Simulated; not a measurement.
# Relaxing Ca4Sb2O

Method: DFT PBE, scalar-relativistic, plane waves, PAW. Cutoff 420 eV, Γ-centred k mesh, Gaussian smearing, no spin polarisation in the final step.

This is the end of a relaxation of cell and atoms.

```yaml
crystal:
  lattice:
    - [-2.35061, 2.35061, 8.18666]
    - [2.35061, -2.35061, 8.18666]
    - [2.35061, 2.35061, -8.18666]
  atoms:
    - { symbol: Ca, position: [0.50000, 0.00000, 0.50000] }
    - { symbol: Ca, position: [0.00000, 0.50000, 0.50000] }
    - { symbol: Ca, position: [0.33461, 0.33461, 0.00000] }
    - { symbol: Ca, position: [0.66539, 0.66539, 0.00000] }
    - { symbol: Sb, position: [0.13948, 0.13948, 0.00000] }
    - { symbol: Sb, position: [0.86052, 0.86052, 0.00000] }
    - { symbol: O, position: [0.50000, 0.50000, 0.00000] }
```

Energies over the elements count from the elements' standard structures at the same level (O₂ as a molecule), with no empirical corrections.

(1) What space group does it have?

(2) What is its formation energy per atom?

(3) Is it a metal?

## Answers

(1) I4/mmm (No. 139). Conventional cell: a = 4.701 Å, c = 16.373 Å. Ca on Wyckoff site c (2 atoms of the primitive cell) is coordinated by 2 O at 2.35 Å; Ca on Wyckoff site e (2 atoms of the primitive cell) has 1 O at 2.71 Å (next Sb at 3.19 Å); Sb is coordinated by 9 Ca at 3.19–3.35 Å; around O lie 4 Ca at 2.35 Å and 2 Ca at 2.71 Å.

(2) -1.634 eV/atom.

(3) No, the gap on the 8×8×8 mesh is 0.92 eV.

The final run used a 8×8×8 mesh on its 7-atom cell and 0.02 eV smearing. Spin–orbit coupling is left out.

Cost: 2 runs of about 2.7 core-minutes in all, on Arm Neoverse V1 (shared hosts).